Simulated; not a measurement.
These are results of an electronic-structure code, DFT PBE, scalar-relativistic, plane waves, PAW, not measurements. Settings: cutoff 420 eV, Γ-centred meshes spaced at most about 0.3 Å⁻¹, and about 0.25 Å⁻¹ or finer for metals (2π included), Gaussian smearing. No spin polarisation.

These are static total energies at zero pressure.

Two relaxed structures of TiSeS:

A.

Space group P4mm (No. 99). a = 3.639 Å, b = 3.639 Å, c = 4.789 Å, α = 90.00°, β = 90.00°, γ = 90.00°
```
atom  site  symmetry       x       y       z
  Ti    1a       4mm  0.0000  0.0000  0.9088
  Se    1b       4mm  0.5000  0.5000  0.7874
   S    1a       4mm  0.0000  0.0000  0.3531
```

B.

Space group P3m1 (No. 156). a = 3.479 Å, b = 3.479 Å, c = 6.717 Å, α = 90.00°, β = 90.00°, γ = 120.00°
| atom | site | symmetry | x | y | z |
| --- | --- | --- | --- | --- | --- |
| Ti | 1b | 3m. | 0.3333 | 0.6667 | 0.9858 |
| Se | 1c | 3m. | 0.6667 | 0.3333 | 0.2274 |
| S | 1a | 3m. | 0.0000 | 0.0000 | 0.7868 |

Question: Which would you expect to be lower, and how large is the difference?

Answer: B is lower, by 0.37 eV/atom. A has space group P4mm (No. 99), 21.1 Å³/atom and no gap on its mesh; B has space group P3m1 (No. 156), 23.5 Å³/atom and no gap. Counting S or Se atoms around Ti (for each partner element, those within 1.25 times its shortest distance or 1.15 times the sum of covalent radii, where it is the nearest in units of that sum or under 1.3; a plus sign parts groups by distance over the sum of covalent radii), A has Ti 1+5 and B has Ti 6. Origin: A, invented; B, reached from a Materials Project cell.

No dispersion correction is applied, so the spacing and binding between layers, chains or molecules are poorly described (P3m1), and this can change margins and order among such cells. The zero gap of P4mm, P3m1 may come from the functional, which often closes small gaps. Cells relaxed within their symmetry can be saddle points.
